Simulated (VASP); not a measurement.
# VASP 6.6.1 run: CsI

INCAR

```
LASPH = .TRUE.
GGA = PE
NBANDS = 15
LCHARG = .FALSE.
ENCUT = 520
NSW = 0
LWAVE = .FALSE.
LREAL = .FALSE.
NELM = 51
ISIF = 2
ISMEAR = -1
NELMIN = 4
EDIFF = 1E-6
IBRION = -1
PREC = Accurate
SIGMA = 0.02
```

KPOINTS

```
KPOINTS created by Atomic Simulation Environment
0
Gamma
6 6 6
0 0 0
```

POSCAR

```
Cs I
 1.0000000000000000
     4.3481872847999998    0.0000000000000000    0.0000000000000000
     0.0000000000000000    4.3481872847999998    0.0000000000000000
     0.0000000000000000    0.0000000000000000    4.3481872847999998
 Cs  I
   1   1
Cartesian
  0.0000000000000000  0.0000000000000000  0.0000000000000000
  2.1740936423999995  2.1740936423999995  2.1740936423999995
```

The recommended PBE PAW datasets give the neutral cell 16 valence electrons.

Command

```
mpirun -np 1 vasp_std
```

OSZICAR

```
N       E                     dE             d eps       ncg     rms          rms(c)
DAV:   1     0.846403183536E+02    0.84640E+02   -0.63364E+03   600   0.895E+02
DAV:   2     0.115220194208E+01   -0.83488E+02   -0.77618E+02   852   0.143E+02
DAV:   3    -0.530457973125E+01   -0.64568E+01   -0.64398E+01   761   0.445E+01
DAV:   4    -0.537876771455E+01   -0.74188E-01   -0.74179E-01   779   0.586E+00
DAV:   5    -0.537975600539E+01   -0.98829E-03   -0.98828E-03   789   0.667E-01    0.177E+00
DAV:   6    -0.527775712921E+01    0.10200E+00   -0.80713E-02   740   0.157E+00    0.125E+00
DAV:   7    -0.525822300295E+01    0.19534E-01   -0.89465E-02   754   0.155E+00    0.597E-01
DAV:   8    -0.526126350567E+01   -0.30405E-02   -0.11341E-02   670   0.582E-01    0.111E-01
DAV:   9    -0.526110432237E+01    0.15918E-03   -0.30199E-04   824   0.119E-01    0.732E-02
DAV:  10    -0.526115933042E+01   -0.55008E-04   -0.30162E-04   712   0.834E-02    0.458E-02
DAV:  11    -0.526114701191E+01    0.12319E-04   -0.57965E-05   705   0.397E-02    0.841E-03
DAV:  12    -0.526114717683E+01   -0.16492E-06   -0.45804E-06   753   0.131E-02
   1 F= -.52611472E+01 E0= -.52611472E+01  d E =-.177582E-11
```

From OUTCAR

```
k-points           NKPTS =     20   k-points in BZ     NKDIM =     20   number of bands    NBANDS=     15

   NELECT =      16.0000    total number of electrons

   dimension x,y,z NGX =    32 NGY =   32 NGZ =   32
   dimension x,y,z NGXF=    64 NGYF=   64 NGZF=   64

  energy-cutoff  :      520.00
  volume of cell :       82.21
      direct lattice vectors                 reciprocal lattice vectors
     4.348187285  0.000000000  0.000000000     0.229980894  0.000000000  0.000000000
     0.000000000  4.348187285  0.000000000     0.000000000  0.229980894  0.000000000
     0.000000000  0.000000000  4.348187285     0.000000000  0.000000000  0.229980894

 k-points in reciprocal lattice and weights: KPOINTS created by Atomic Simulation Env
   0.00000000  0.00000000  0.00000000       0.005
   0.16666667  0.00000000  0.00000000       0.028
   0.33333333  0.00000000  0.00000000       0.028
   0.50000000  0.00000000  0.00000000       0.014
   0.16666667  0.16666667  0.00000000       0.056
   0.33333333  0.16666667  0.00000000       0.111
   0.50000000  0.16666667  0.00000000       0.056
   0.33333333  0.33333333  0.00000000       0.056
   ...

 E-fermi :   2.2341

 k-point     1 :       0.0000    0.0000    0.0000
  band No.  band energies     occupation
      1     -18.4753      2.00000
      2      -9.1366      2.00000
      3      -5.1510      2.00000
      4      -5.1510      2.00000
      5      -5.1510      2.00000
      6       1.7289      2.00000
      7       1.7289      2.00000
      8       1.7289      2.00000
      9       5.6819      0.00000
     10       5.6819      0.00000
     11       6.2127      0.00000
     12       9.8378      0.00000
     13       9.8378      0.00000
     14       9.8378      0.00000
     15      12.4203      0.00000

 k-point     2 :       0.1667    0.0000    0.0000
  band No.  band energies     occupation
      1     -18.4632      2.00000
      2      -9.1518      2.00000
      3      -5.1964      2.00000
      4      -5.1230      2.00000
      5      -5.1230      2.00000
      6       1.1161      2.00000
      7       1.6578      2.00000
      8       1.6578      2.00000
      9       5.8706      0.00000
     10       6.3566      0.00000
     11       6.9800      0.00000
     12       9.7558      0.00000
     13       9.7558      0.00000
     14       9.9845      0.00000
     15      11.0000      0.00000

 k-point     3 :       0.3333    0.0000    0.0000
  band No.  band energies     occupation
      1     -18.4388      2.00000
      2      -9.1878      2.00000
      3      -5.2581      2.00000
      4      -5.0656      2.00000
      5      -5.0656      2.00000
      6       0.2094      2.00000
      7       1.5114      2.00000
      8       1.5114      2.00000
      9       6.3973      0.00000
     10       7.8657      0.00000
     11       8.4214      0.00000
     12       9.3403      0.00000
     13       9.8545      0.00000
     14       9.8545      0.00000
     15      10.3580      0.00000

 ...

  Total        1.8826512      1.8826512      1.8826512      0.0000000      0.0000000      0.0000000
  in kB       36.6906759     36.6906759     36.6906759      0.0000000      0.0000000      0.0000000
  external PRESSURE =      36.6906759 kB  Pullay stress =       0.0000000 kB

 POSITION                                       TOTAL-FORCE (eV/Angst)
 -----------------------------------------------------------------------------------
      0.00000      0.00000      0.00000         0.000000      0.000000      0.000000
      2.17409      2.17409      2.17409         0.000000      0.000000      0.000000
 -----------------------------------------------------------------------------------
    total drift:                                0.000000      0.000000     -0.000000

  FREE ENERGIE OF THE ION-ELECTRON SYSTEM (eV)
  ---------------------------------------------------
  free  energy   TOTEN  =        -5.2611471768 eV

  energy  without entropy=       -5.2611471768  energy(sigma->0) =       -5.26114718
```

It converged. Results: gap between bands v and c on the k mesh 3.91 eV; least direct gap on the k mesh 3.95 eV; pressure 3.7 GPa. Band v is the last that the valence electrons fill when counted band by band, and c is the next.

On sound settings PBE gives a gap of 3.90 eV on its mesh and a pressure of 3.7 GPa for the intended cell.

The run took about 15 s on one core of a shared host (Intel Xeon Platinum 8488C) and held 0.19 GiB at most.
